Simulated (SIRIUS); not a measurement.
**CdTe under changes of volume**

One of the cells (35.334 Å³/atom); the others are scaled copies at fixed shape and fractional positions:

```xyz
4
Lattice="4.6333 0.0000 0.0000 -2.3166 4.0125 0.0000 0.0000 0.0000 7.6024" Properties=species:S:1:pos:R:3 pbc="T T T"
Te    2.3166    1.3375    6.6494
Te    0.0000    2.6750    2.8481
Cd    2.3166    1.3375    3.8040
Cd    0.0000    2.6750    0.0028
```

Measurements of this composition are mostly on another form, of space group No. 216.

* Program: SIRIUS 7.12.0
* Functional: PBEsol
* Potentials or basis: all-electron FP-LAPW
* Cutoff: 149 eV
* Basis: apw+lo standard
* k mesh: 7 × 7 × 4
* Occupations: fermi-dirac, width 0.05 eV
* Spin: no spin polarisation

```csv
volume (Å³/atom),energy over the lowest point (meV/atom),gap on the mesh (eV)
33.214,3.25,0.77
33.921,0.00,0.70
34.628,1.17,0.64
35.334,4.74,0.58
36.041,12.27,0.52
36.748,?,?
```

Task: What does the run at 36.748 Å³/atom give?

Result: Energy over the lowest point 22.09 meV/atom; gap on the mesh 0.46 eV.

Worked out: A Birch-Murnaghan fit of order 3 (a polynomial in V^(-2/3)) to the other rows has its minimum at 34.14 Å³/atom with B0 = V·E''(V) = 39 GPa (rough, since the energies scatter) at fixed shape and positions, which overstates the stiffness. It gives 22.42 meV/atom at 36.748 Å³/atom, against the run's 22.09. A straight line through the other rows of the gap, of slope -3.04 eV per unit of ln V (its deformation potential), extrapolates to 0.46 eV, against the run's 0.46.

Energies are extrapolated to zero smearing.

Caveats: spin-orbit coupling is left out, which moves the levels of the heavy elements.

Cost: 6 timed runs behind this (PBEsol equation of state; inputs of 4 atoms) needed 6.1 to 7.7 min of wall time each (median 6.6 min), on one thread of Intel Xeon at 2.5 GHz (Skylake/Cascade Lake). The hosts were shared with other jobs, which can slow a run.
